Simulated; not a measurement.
The system is GaN.

```
CELL_PARAMETERS angstrom
3.18000 0.00000 0.00000
-1.59000 2.75396 0.00000
0.00000 0.00000 5.16600
ATOMIC_POSITIONS crystal
Ga 0.66667 0.33333 0.50000
Ga 0.33333 0.66667 0.00000
N 0.66667 0.33333 0.87500
N 0.33333 0.66667 0.37500
```

Program: an electronic-structure code. Alike in all runs: task band structure; potentials or basis all-electron LAPW, scalar-relativistic; no spin polarisation; cell as given; k mesh 10 × 10 × 5; smearing fermi-dirac 0.05 eV; basis error allowed 0.002 eV/atom.

Problem. Order these runs on this cell by their pressure, lowest first.
A. level PBE; cutoff (eV) 395
B. level LDA; cutoff (eV) 396
C. level r2SCAN; cutoff (eV) 395

Solution. B (-4.3 GPa), C (1.2 GPa), A (7.2 GPa).

Timing: 3 timed runs behind this (inputs of 4 atoms) needed 35 to 39 s of wall time each, on 2 threads of Arm Neoverse V1. The hosts were shared, and the program was a development build.
